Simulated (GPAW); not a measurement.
# ZrO2 (Fm-3m) in GPAW: settings compared

Aim: see how the results for ZrO2 move with the level of theory and the settings. Levels: vdW-DF2, PBEsol. Tasks: band structure.

Everything below comes from runs of GPAW 26.7.0. Logs are shortened: lines on timing, memory, paths and dates and some standing lists are left out, and cuts for length are marked. The log counts tension as positive stress, the text compression.

### Step 1. The structure

The structure is cubic, space group Fm-3m (No. 225). Conventional cell: a = 5.090 Å, b = 5.090 Å, c = 5.090 Å, α = 90.00°, β = 90.00°, γ = 90.00°. Zr (site symmetry m-3m) has 8 O at 2.20 Å as nearest neighbours. O (site symmetry -43m) has 4 Zr at 2.20 Å as nearest neighbours.

Measurements of this composition are mostly on another form, of space group No. 14.

### Step 2. Band structure, vdW-DF2, spin-orbit coupling, no magnetisation

Contents of run.py:

```python
import numpy as np
from ase.dft.bandgap import bandgap
from ase.io import write
from ase.spacegroup import crystal
from gpaw import GPAW, PW
from gpaw.spinorbit import soc_eigenstates

# Zr 4a
# O 8c
atoms = crystal(['Zr', 'O'],
                basis=[[0.0, 0.0, 0.0],
                       [0.25, 0.25, 0.75]],
                spacegroup=225, setting=1,  # Fm-3m
                cellpar=[5.09014541, 5.09014541, 5.09014541, 90.0, 90.0, 90.0],
                primitive_cell=True)

calc = GPAW(mode=PW(800),
            xc={'name': 'vdW-DF2', 'backend': 'libvdwxc'},
            kpts={'size': (7, 7, 7), 'gamma': True},
            occupations={'name': 'fermi-dirac', 'width': 0.05},
            nbands=24,
            convergence={'density': 1e-05, 'energy': 1e-05},
            maxiter=150,
            txt='gpaw.txt')
atoms.calc = calc
energy = atoms.get_potential_energy()
forces = atoms.get_forces()
calc.write('gs.gpw')
write('result.traj', atoms)
print(f'Energy: {energy:.6f} eV')
print('Forces (eV/A):')
print(forces.round(4))
print('Fermi level:', round(calc.get_fermi_level(), 4), 'eV')
print(f'Gap: {bandgap(calc)[0]:.4f} eV, direct: {bandgap(calc, direct=True)[0]:.4f} eV')

path = atoms.cell.bandpath('GXWKGLUWLK,UX', npoints=80, eps=1e-4)
bs_calc = calc.fixed_density(kpts=path, symmetry='off', nbands=35,
                             convergence={'bands': 'CBM+6.0', 'eigenstates': 1e-6}, txt='bands.txt')
bs = bs_calc.band_structure()
bs.write('bs.json')
print(f'Gap on the path: {bandgap(bs_calc)[0]:.4f} eV')

soc = soc_eigenstates(bs_calc, theta=0, phi=0)
np.savetxt('soc_bands.dat', soc.eigenvalues(), fmt='%.4f')
mesh = soc_eigenstates('gs.gpw', theta=0, phi=0)
np.savetxt('soc_mesh.dat', mesh.eigenvalues(), fmt='%.4f')
print('Fermi level with spin-orbit coupling:', round(mesh.fermi_level, 4), 'eV')
```

Potentials or basis: GPAW PAW data sets (gpaw-data 1.2.1), pw.

Command:

```sh
> OMP_NUM_THREADS=1 python run.py
```

gpaw.txt:

```text
__  _  _
 | _ |_)|_||  |
 |__||  | ||/\| - 26.7.0

Input parameters:
  mode=PW(ecut=800.0),
  convergence={'density': 1e-05, 'energy': 1e-05},
  kpts=MonkhorstPack(size=(7, 7, 7), gamma=True),
  maxiter=150,
  nbands=24,
  occupations=Occupations(name='fermi-dirac', width=0.05),
  xc=XC(name='vdW-DF2', backend='libvdwxc')

Diagonalizing LCAO Hamiltonian
Converting LCAO to pw mode

                   O

           O

       Zr

Atoms  # Å, Bohr magnetons
|   | symbol |        x |        y |        z |    initial magnetic moments |
|---|--------|----------|----------|----------|-----------------------------|
| 0 |     Zr | 0.000000 | 0.000000 | 0.000000 | ( 0.0000,  0.0000,  0.0000) |
| 1 |      O | 3.817609 | 3.817609 | 3.817609 | ( 0.0000,  0.0000,  0.0000) |
| 2 |      O | 1.272536 | 1.272536 | 1.272536 | ( 0.0000,  0.0000,  0.0000) |

Unit cell  # Å
| periodic |        x |        y |        z |  lengths |    angles |
|----------|----------|----------|----------|----------|-----------|
|      yes | 0.000000 | 2.545073 | 2.545073 | 3.599276 | 60.000000 |
|      yes | 2.545073 | 0.000000 | 2.545073 | 3.599276 | 60.000000 |
|      yes | 2.545073 | 2.545073 | 0.000000 | 3.599276 | 60.000000 |

Number of symmetries: 48
Symmetry operations  # r_c * U_cc + t_c -> r_c
|    | kind |            matrix            |
|----|------|------------------------------|
|  0 |  σ   |  1, 0, 0,  1, 0,-1,  1,-1, 0 |
|  1 |  C2  |  1, 0, 0,  1,-1, 0,  1, 0,-1 |
|  2 |  E   |  1, 0, 0,  0, 1, 0,  0, 0, 1 |
|  3 |  σ   |  1, 0, 0,  0, 0, 1,  0, 1, 0 |
|  4 |  C4  |  1, 0,-1,  1, 0, 0,  1,-1, 0 |
|  5 |  S6  |  1, 0,-1,  1,-1, 0,  1, 0, 0 |
|  6 |  σ   |  1, 0,-1,  0, 1,-1,  0, 0,-1 |
|  7 |  C3  |  1, 0,-1,  0, 0,-1,  0, 1,-1 |
|  8 |  S6  |  1,-1, 0,  1, 0, 0,  1, 0,-1 |
|  9 |  C4  |  1,-1, 0,  1, 0,-1,  1, 0, 0 |
| 10 |  C3  |  1,-1, 0,  0,-1, 1,  0,-1, 0 |
| 11 |  σ   |  1,-1, 0,  0,-1, 0,  0,-1, 1 |
| 12 |  σ   |  0, 1, 0,  1, 0, 0,  0, 0, 1 |
| 13 |  C4  |  0, 1, 0,  0, 1,-1, -1, 1, 0 |
| 14 |  C3  |  0, 1, 0,  0, 0, 1,  1, 0, 0 |
| 15 |  S6  |  0, 1, 0, -1, 1, 0,  0, 1,-1 |
| 16 |  C2  |  0, 1,-1,  1, 0,-1,  0, 0,-1 |
| 17 |  σ   |  0, 1,-1,  0, 1, 0, -1, 1, 0 |
| 18 |  S4  |  0, 1,-1,  0, 0,-1,  1, 0,-1 |
| 19 |  C4  |  0, 1,-1, -1, 1, 0,  0, 1, 0 |
| 20 |  C3  |  0, 0, 1,  1, 0, 0,  0, 1, 0 |
| 21 |  σ   |  0, 0, 1,  0, 1, 0,  1, 0, 0 |
| 22 |  S6  |  0, 0, 1,  0,-1, 1, -1, 0, 1 |
| 23 |  C4  |  0, 0, 1, -1, 0, 1,  0,-1, 1 |
| 24 |  S4  |  0, 0,-1,  1, 0,-1,  0, 1,-1 |
| 25 |  C3  |  0, 0,-1,  0, 1,-1,  1, 0,-1 |
| 26 |  C2  |  0, 0,-1,  0,-1, 0, -1, 0, 0 |
| 27 |  S6  |  0, 0,-1, -1, 0, 0,  0,-1, 0 |
| 28 |  S4  |  0,-1, 1,  1,-1, 0,  0,-1, 0 |
| 29 |  C4  |  0,-1, 1,  0, 0, 1, -1, 0, 1 |
| 30 |  C2  |  0,-1, 1,  0,-1, 0,  1,-1, 0 |
| 31 |  σ   |  0,-1, 1, -1, 0, 1,  0, 0, 1 |
| 32 |  C3  |  0,-1, 0,  1,-1, 0,  0,-1, 1 |
| 33 |  S6  |  0,-1, 0,  0, 0,-1, -1, 0, 0 |
| 34 |  S4  |  0,-1, 0,  0,-1, 1,  1,-1, 0 |
| 35 |  C2  |  0,-1, 0, -1, 0, 0,  0, 0,-1 |
| 36 |  C2  | -1, 1, 0,  0, 1, 0,  0, 1,-1 |
| 37 |  S6  | -1, 1, 0,  0, 1,-1,  0, 1, 0 |
[... 68 lines left out ...]
    cutoffs:
      filter: 2.39  # [Å]
      core: 1.59  # [Å]
    projectors
    | kind |    occ | energy [eV] | rcut [Å] |
    |------|--------|-------------|----------|
    |   4s |  2.000 |     -54.478 |    1.323 |
    |   5s |  2.000 |      -4.438 |    1.323 |
    |   4p |  6.000 |     -32.467 |    1.334 |
    |   5p |  0.000 |      -1.470 |    1.334 |
    |   4d |  2.000 |      -3.600 |    1.244 |
    |    d |        |      23.611 |    1.244 |

    Using partial waves for Zr as LCAO basis

  O:
    name:    Oxygen
    Z:       8.0
    valence: 6
    core:    2
    charge:  0.0  # [|e|]
    compensation charges:
      type: gauss
      rc: 0.21  # [Å]
      lmax: 2
    cutoffs:
      filter: 1.17  # [Å]
      core: 0.83  # [Å]
    projectors
    | kind |    occ | energy [eV] | rcut [Å] |
    |------|--------|-------------|----------|
    |   2s |  2.000 |     -23.961 |    0.688 |
    |   2p |  4.000 |      -9.029 |    0.598 |
    |    s |        |       3.251 |    0.688 |
    |    p |        |      18.182 |    0.598 |
    |    d |        |       0.000 |    0.619 |

    Using partial waves for O as LCAO basis

Reference energy: -101975.275837  # eV

eigensolver:
  PPCG
  Converge bands: occupied
  niter=2

density mixing:
  MSR1-Mixer
  Pratt-step length: 0.05
  Maximum mixing coefficient: 0.75
  Old densities: 10
  SVD Regularization: 0.005
  Good broyden scale: 1.0
  Trust region scale: 1.0
  Backstep threshold: 4.0
  History deletion threshold: 6.0
  Fourier metric: weight=20.0, sigma=0.015

occupation numbers:
  Fermi-Dirac:
    width: 0.0500  # eV

poisson solver:
  ecut: 6400.0  # eV

xc functional:
  name: vdW-DF2 with libvdwxc
  Mode: serial
  Semilocal: GGA_X_RPW86+LDA_C_PW with 2 nearest neighbor stencil
  Local blocksize: 48 x 48 x 48
  PAW datasets: PBE

convergence criteria:
- Maximum integral of absolute [dens]ity change: 1e-05 electrons / valence electron
- Maximum [total energy] change in last 3 cyles: 1e-05 eV / valence electron
- Maximum integral of absolute [eigenst]ate change: 4e-08 eV^2 / valence electron
maximum number of iterations: 150

SCF iterations
|iter     | |      energy | eigst |  dens |
|---------|-|-------------|-------|-------|
|iter:   1| | -142.591114 | +0.11 |       |
|iter:   2| | -140.955916 | -1.54 | -0.75 |
|iter:   3| | -136.909302 | -0.64 | -0.81 |
|iter:   4| | -136.875918 | -2.27 | -1.43 |
|iter:   5| | -136.877278 | -2.37 | -1.70 |
|iter:   6| | -136.875102 | -3.74 | -2.43 |
|iter:   7| | -136.875213 | -4.77 | -3.10 |
|iter:   8| | -136.875221c| -5.95 | -3.57 |
|iter:   9| | -136.875221c| -7.46c| -4.55 |
|iter:  10| | -136.875221c| -7.52c| -5.08c|

Converged in 10 steps
Energy contributions relative to reference atoms: (reference = -101975.275837)

Energy contributions:
  Kinetic:          38.434031
  Coulomb:         -40.418648
  Zero:              0.638140
  External:          0.000000
  Xc:             -135.528745
  Entropy:          -0.000000
  Spinorbit:         0.000000
  ----------------------------
  Free energy:    -136.875221
  Extrapolated:   -136.875221

dipole moment: (-18.617375, -18.617375, -18.617375)  # |e|*Ang

Fermi level: 9.524
Eigenvalues  # (at kpt = [0.000, 0.000, 0.000])
| band index |      eig [eV] | occ [0-2] |
|------------|---------------|-----------|
|          0 |       -40.267 |     2.000 |
|        ... |               |           |
|          4 |        -9.901 |     2.000 |
|          5 |        -7.377 |     2.000 |
|          6 |         3.053 |     2.000 |
|          7 |         3.053 |     2.000 |
|          8 |         3.053 |     2.000 |
|          9 |         7.591 |     2.000 |
[... 8 lines left out ...]
|         18 |        22.703 |     0.000 |
|         19 |        22.703 |     0.000 |
|        ... |               |           |
|         23 |        32.213 |     0.000 |

Gap: 3.574 eV
Transition (v -> c):
  (s=0, k=15, n=11, [0.43, 0.43, -0.14]) -> (s=0, k=0, n=12, [0.00, 0.00, 0.00])
Direct/indirect transitions are different
Direct gap: 4.010 eV
Transition at: (s=0, k=0, n=11, [0.00, 0.00, 0.00])

Forces  # eV/Ang
|        x |        y |        z |
|----------|----------|----------|
|  0.00000 | -0.00000 |  0.00000 |  # Zr   0
| -0.00000 | -0.00000 |  0.00000 |  # O    1
|  0.00000 | -0.00000 | -0.00000 |  # O    2

# Writing to gs.gpw (mode='')
```

Wall time 63 s (1 thread of Arm Neoverse V1, shared host); peak memory 0.37 GiB.

What came out:

```yaml
Free_energy: -136.8752 eV
Band_gap_on_the_k_mesh: 3.57 eV, indirect (least direct gap 3.98 eV)
Band_gap_along_the_path: 3.49 eV, indirect (least direct gap 3.89 eV)
```

Levels at the corners of the path, in eV from the valence-band top:
| point | band 22 | band 23 | band 24 | band 25 | band 26 | band 27 |
| --- | --- | --- | --- | --- | --- | --- |
| Γ | -0.50 | -0.50 | -0.50 | 3.49 | 3.49 | 3.49 |
| X | -1.45 | 0.00 | 0.00 | 3.89 | 3.89 | 4.78 |
| W | -1.34 | -0.20 | -0.20 | 4.50 | 4.50 | 4.64 |
| K | -1.18 | -0.32 | -0.32 | 4.10 | 4.10 | 4.79 |
| Γ | -0.50 | -0.50 | -0.50 | 3.49 | 3.49 | 3.49 |
| L | -1.63 | -1.54 | -1.54 | 4.04 | 4.04 | 4.10 |
| U | -1.18 | -0.32 | -0.32 | 4.10 | 4.10 | 4.79 |
| W | -1.34 | -0.20 | -0.20 | 4.50 | 4.50 | 4.64 |
| L | -1.63 | -1.54 | -1.54 | 4.04 | 4.04 | 4.10 |
| K | -1.18 | -0.32 | -0.32 | 4.10 | 4.10 | 4.79 |
| U | -1.18 | -0.32 | -0.32 | 4.10 | 4.10 | 4.79 |
| X | -1.45 | 0.00 | 0.00 | 3.89 | 3.89 | 4.78 |

Caveat: spin-orbit coupling was added after a scalar SCF, so levels and gaps hold it while energy, forces, pressure and moments don't; this program's spin-orbit splittings come out too wide for heavy elements; the PAW data sets were made with another functional, which shifts forces and pressure a little; the mesh misses the band edges, which the band path finds closer together.

### Step 3. Band structure, PBEsol, spin-orbit coupling, no magnetisation

Contents of run.py:

```python
import numpy as np
from ase import Atoms
from ase.dft.bandgap import bandgap
from ase.io import write
from ase.units import GPa
from gpaw import GPAW, PW, setup_paths
from gpaw.spinorbit import soc_eigenstates

setup_paths.insert(0, '.')

atoms = Atoms(['Zr', 'O', 'O'],
              cell=[[0.0, 2.5450727058, 2.5450727058],
                    [2.5450727058, 0.0, 2.5450727058],
                    [2.5450727058, 2.5450727058, 0.0]],
              scaled_positions=[[0.0, 0.0, 0.0],
                                [0.75, 0.75, 0.75],
                                [0.25, 0.25, 0.25]],
              pbc=True)

calc = GPAW(mode=PW(800),
            xc='PBEsol',
            kpts={'size': (7, 7, 7), 'gamma': True},
            occupations={'name': 'fermi-dirac', 'width': 0.05},
            nbands=24,
            convergence={'density': 1e-05, 'energy': 1e-05},
            maxiter=150,
            txt='gpaw.txt')
atoms.calc = calc
energy = atoms.get_potential_energy()
forces = atoms.get_forces()
stress = atoms.get_stress()
calc.write('gs.gpw')
write('result.traj', atoms)
print(f'Energy: {energy:.6f} eV')
print('Forces (eV/A):')
print(forces.round(4))
print('Stress (GPa):', (stress / GPa).round(3))
print('Fermi level:', round(calc.get_fermi_level(), 4), 'eV')
print(f'Gap: {bandgap(calc)[0]:.4f} eV, direct: {bandgap(calc, direct=True)[0]:.4f} eV')

path = atoms.cell.bandpath('GXWKGLUWLK,UX', npoints=60, eps=1e-4)
bs_calc = calc.fixed_density(kpts=path, symmetry='off', nbands=35,
                             convergence={'bands': 'CBM+6.0', 'eigenstates': 1e-6}, txt='bands.txt')
bs = bs_calc.band_structure()
bs.write('bs.json')
print(f'Gap on the path: {bandgap(bs_calc)[0]:.4f} eV')

soc = soc_eigenstates(bs_calc, theta=54.7, phi=45)
np.savetxt('soc_bands.dat', soc.eigenvalues(), fmt='%.4f')
mesh = soc_eigenstates('gs.gpw', theta=54.7, phi=45)
np.savetxt('soc_mesh.dat', mesh.eigenvalues(), fmt='%.4f')
print('Fermi level with spin-orbit coupling:', round(mesh.fermi_level, 4), 'eV')
```

Potentials or basis: PAW data sets generated in the run's folder for this functional, pw.

Command:

```sh
> gpaw-setup -f PBEsol O Zr
> OMP_NUM_THREADS=1 python run.py
```

gpaw.txt:

```text
__  _  _
 | _ |_)|_||  |
 |__||  | ||/\| - 26.7.0

Input parameters:
  mode=PW(ecut=800.0),
  convergence={'density': 1e-05, 'energy': 1e-05},
  kpts=MonkhorstPack(size=(7, 7, 7), gamma=True),
  maxiter=150,
  nbands=24,
  occupations=Occupations(name='fermi-dirac', width=0.05),
  xc=XC(name='PBEsol')

Diagonalizing LCAO Hamiltonian
Converting LCAO to pw mode

                   O

           O

       Zr

Atoms  # Å, Bohr magnetons
|   | symbol |        x |        y |        z |    initial magnetic moments |
|---|--------|----------|----------|----------|-----------------------------|
| 0 |     Zr | 0.000000 | 0.000000 | 0.000000 | ( 0.0000,  0.0000,  0.0000) |
| 1 |      O | 3.817609 | 3.817609 | 3.817609 | ( 0.0000,  0.0000,  0.0000) |
| 2 |      O | 1.272536 | 1.272536 | 1.272536 | ( 0.0000,  0.0000,  0.0000) |

Unit cell  # Å
| periodic |        x |        y |        z |  lengths |    angles |
|----------|----------|----------|----------|----------|-----------|
|      yes | 0.000000 | 2.545073 | 2.545073 | 3.599276 | 60.000000 |
|      yes | 2.545073 | 0.000000 | 2.545073 | 3.599276 | 60.000000 |
|      yes | 2.545073 | 2.545073 | 0.000000 | 3.599276 | 60.000000 |

Number of symmetries: 48
Symmetry operations  # r_c * U_cc + t_c -> r_c
|    | kind |            matrix            |
|----|------|------------------------------|
|  0 |  σ   |  1, 0, 0,  1, 0,-1,  1,-1, 0 |
|  1 |  C2  |  1, 0, 0,  1,-1, 0,  1, 0,-1 |
|  2 |  E   |  1, 0, 0,  0, 1, 0,  0, 0, 1 |
|  3 |  σ   |  1, 0, 0,  0, 0, 1,  0, 1, 0 |
[... 175 lines left out ...]

SCF iterations
|iter     | |      energy | eigst |  dens |
|---------|-|-------------|-------|-------|
|iter:   1| |  -33.191047 | +0.11 |       |
|iter:   2| |  -32.095827 | -1.68 | -0.82 |
|iter:   3| |  -29.345971 | -0.87 | -0.88 |
|iter:   4| |  -29.324346 | -2.66 | -1.47 |
|iter:   5| |  -29.324144 | -3.17 | -1.72 |
|iter:   6| |  -29.323550 | -4.43 | -2.76 |
|iter:   7| |  -29.323562 | -6.00 | -3.36 |
|iter:   8| |  -29.323565c| -6.71 | -3.76 |
|iter:   9| |  -29.323564c| -8.23c| -4.69 |
|iter:  10| |  -29.323564c| -9.06c| -5.45c|

Converged in 10 steps
Energy contributions relative to reference atoms: (reference = -101905.784754)

Energy contributions:
  Kinetic:          20.598552
  Coulomb:         -25.280300
  Zero:              0.631128
  External:          0.000000
  Xc:              -25.272945
  Entropy:          -0.000000
  Spinorbit:         0.000000
  ----------------------------
  Free energy:     -29.323564
  Extrapolated:    -29.323564

dipole moment: (-18.645620, -18.645620, -18.645620)  # |e|*Ang

Fermi level: 8.984
Eigenvalues  # (at kpt = [0.000, 0.000, 0.000])
| band index |      eig [eV] | occ [0-2] |
|------------|---------------|-----------|
|          0 |       -39.964 |     2.000 |
|        ... |               |           |
|          4 |       -10.106 |     2.000 |
|          5 |        -7.490 |     2.000 |
|          6 |         2.745 |     2.000 |
|          7 |         2.745 |     2.000 |
|          8 |         2.745 |     2.000 |
|          9 |         7.473 |     2.000 |
[... 8 lines left out ...]
|         18 |        22.165 |     0.000 |
|         19 |        22.165 |     0.000 |
|        ... |               |           |
|         23 |        31.647 |     0.000 |

Gap: 3.366 eV
Transition (v -> c):
  (s=0, k=15, n=11, [0.43, 0.43, -0.14]) -> (s=0, k=0, n=12, [0.00, 0.00, 0.00])
Direct/indirect transitions are different
Direct gap: 3.818 eV
Transition at: (s=0, k=0, n=11, [0.00, 0.00, 0.00])

Forces  # eV/Ang
|       x |        y |        z |
|---------|----------|----------|
| 0.00000 |  0.00000 |  0.00000 |  # Zr   0
| 0.00000 | -0.00000 | -0.00000 |  # O    1
| 0.00000 | -0.00000 |  0.00000 |  # O    2

Stress tensor  # eV/Ang^3
|         x |         y |         z |
|-----------|-----------|-----------|
|  0.034960 | -0.000000 | -0.000000 |
| -0.000000 |  0.034960 |  0.000000 |
| -0.000000 |  0.000000 |  0.034960 |

# Writing to gs.gpw (mode='')
```

stdout:

```text
Energy: -29.323564 eV
Forces (eV/A):
[[ 0.  0.  0.]
 [ 0. -0. -0.]
 [ 0. -0.  0.]]
Stress (GPa): [ 5.601  5.601  5.601  0.    -0.    -0.   ]
Fermi level: 8.9838 eV
Gap: 3.3663 eV, direct: 3.8181 eV
Gap on the path: 3.2769 eV
Fermi level with spin-orbit coupling: 9.6073 eV
```

Run time: 42 s. Hardware: 1 thread of Arm Neoverse V2, shared host; peak memory 0.31 GiB.

Results:

- Free energy: -29.3236 eV
- Pressure: -5.6 GPa
- Band gap on the k mesh: 3.37 eV, indirect (least direct gap 3.79 eV)
- Band gap along the path: 3.28 eV, indirect (least direct gap 3.70 eV)

Levels at the corners of the path, in eV from the valence-band top:
| point | band 22 | band 23 | band 24 | band 25 | band 26 | band 27 |
| --- | --- | --- | --- | --- | --- | --- |
| Γ | -0.52 | -0.52 | -0.52 | 3.28 | 3.28 | 3.28 |
| X | -1.50 | 0.00 | 0.00 | 3.70 | 3.70 | 4.68 |
| W | -1.39 | -0.20 | -0.20 | 4.38 | 4.38 | 4.52 |
| K | -1.22 | -0.34 | -0.34 | 3.95 | 3.95 | 4.69 |
| Γ | -0.52 | -0.52 | -0.52 | 3.28 | 3.28 | 3.28 |
| L | -1.71 | -1.62 | -1.62 | 3.90 | 3.90 | 3.96 |
| U | -1.22 | -0.34 | -0.34 | 3.95 | 3.95 | 4.69 |
| W | -1.39 | -0.20 | -0.20 | 4.38 | 4.38 | 4.52 |
| L | -1.71 | -1.62 | -1.62 | 3.90 | 3.90 | 3.96 |
| K | -1.22 | -0.34 | -0.34 | 3.95 | 3.95 | 4.69 |
| U | -1.22 | -0.34 | -0.34 | 3.95 | 3.95 | 4.69 |
| X | -1.50 | 0.00 | 0.00 | 3.70 | 3.70 | 4.68 |

Caveat: spin-orbit coupling was added after a scalar SCF, so levels and gaps hold it while energy, forces, pressure and moments don't; this program's spin-orbit splittings come out too wide for heavy elements; the mesh misses the band edges, which the band path finds closer together. Expect the measured gap to be larger: semilocal functionals such as PBEsol lack the derivative discontinuity.
